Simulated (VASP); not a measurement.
## CdO2: equation of state with PBEsol

CdO2:

```
Cd O
1.0
     3.47623    0.00000    0.00000
    -1.73811    3.01050    0.00000
     0.00000    0.00000    4.14808
Cd O
1 2
Direct
  0.00000 0.00000 0.00000
  0.33333 0.66667 0.24422
  0.66667 0.33333 0.75578
```

The cell comes from a database or a generator and needn't be the stable form of this composition.

| Quantity | Value |
| --- | --- |
| Program | VASP 6.6.1 |
| Task | equation of state |
| Functional | PBEsol |
| Potentials or basis | VASP PAW PBE potentials, release 64 (Cd, O) |
| Cutoff | 520 eV |
| k mesh | 9 × 9 × 7 |
| Occupations | fermi-dirac, width 0.05 eV |
| Spin | no spin polarisation |

| Item | Value |
| --- | --- |
| Equilibrium volume | 13.07 Å³/atom (rough: see the caveat) |
| Bulk modulus at fixed shape and positions | 117 GPa (rough) |

Energy against volume, from the lowest point:
```csv
volume (Å³/atom),energy (meV/atom)
13.602,0.00
13.891,9.28
14.181,21.74
14.470,36.94
14.760,54.54
15.049,74.20
15.338,95.67
```

All runs of the series together: 5.6 min on 1 thread of Intel(R) Xeon(R) Platinum 8488C (Sapphire Rapids), on a shared host.

Caveat: the minimum lies near or beyond the end of the volumes run; the cell was scaled at fixed shape and fractional positions, which overstates the stiffness of a crystal with free parameters, most of all of layers and chains; the PAW data sets were made with another functional, which shifts forces and pressure a little.
